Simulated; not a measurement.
# One atom moved over a plane in CaF₂

Method: DFT PBEsol, scalar-relativistic, plane waves, PAW. The runs took a 420 eV cutoff, a Γ-centred 6×6×8 mesh and Gaussian smearing (0.05 eV). No spin polarisation. Energies are free energies at this smearing, counted from the undisturbed cell; pressure is positive in compression.

The starting cell (as given, not relaxed at this level; it stands at -3.9 GPa; this form isn't the usual structure):

```
CELL_PARAMETERS angstrom
3.74957 0.00000 0.00000
0.00000 3.74957 0.00000
0.00000 0.00000 3.02289
ATOMIC_POSITIONS crystal
Ca 0.00000 0.00000 0.50000
F 0.00000 0.50000 0.00000
F 0.50000 0.00000 0.00000
```

Atom 1 (Ca) is moved by p along (0.000, 1.000, 0.000) and q along (0.000, 0.000, 1.000) (Å), all else fixed. Points are written (p, q).

p was sampled at -0.300, -0.150, 0.000, 0.150, 0.300 and q at -0.300, -0.150, 0.000, 0.150, 0.300.

Problem. Where on the computed points is the energy highest, and how high?

Solution. At (-0.300, -0.300), (-0.300, 0.300), (0.300, -0.300), (0.300, 0.300): 0.33 eV/cell.

Problem. Away from (0, 0), which computed point is lowest?

Solution. (-0.150, 0.000), (0.150, 0.000): 0.02 eV/cell.

The map, in eV/cell:

| p \ q | -0.300 | -0.150 | 0.000 | 0.150 | 0.300 |
| --- | --- | --- | --- | --- | --- |
| -0.300 | 0.33 | 0.16 | 0.11 | 0.16 | 0.33 |
| -0.150 | 0.16 | 0.06 | 0.02 | 0.06 | 0.16 |
| 0.000 | 0.11 | 0.03 | 0.00 | 0.03 | 0.11 |
| 0.150 | 0.16 | 0.06 | 0.02 | 0.06 | 0.16 |
| 0.300 | 0.33 | 0.16 | 0.11 | 0.16 | 0.33 |

Time and hardware: 9 of the runs behind this (PBEsol single point; inputs of 3 atoms) took 3.4 to 10 s of wall time each (median 9.2 s), on one thread (processor not recorded). Launch command: `dft run input.yaml --threads 1 --pin off --max-ram 1228MiB --backend cpu --events-out ev --progress --plain --runs-dir out`. The program was a development build.
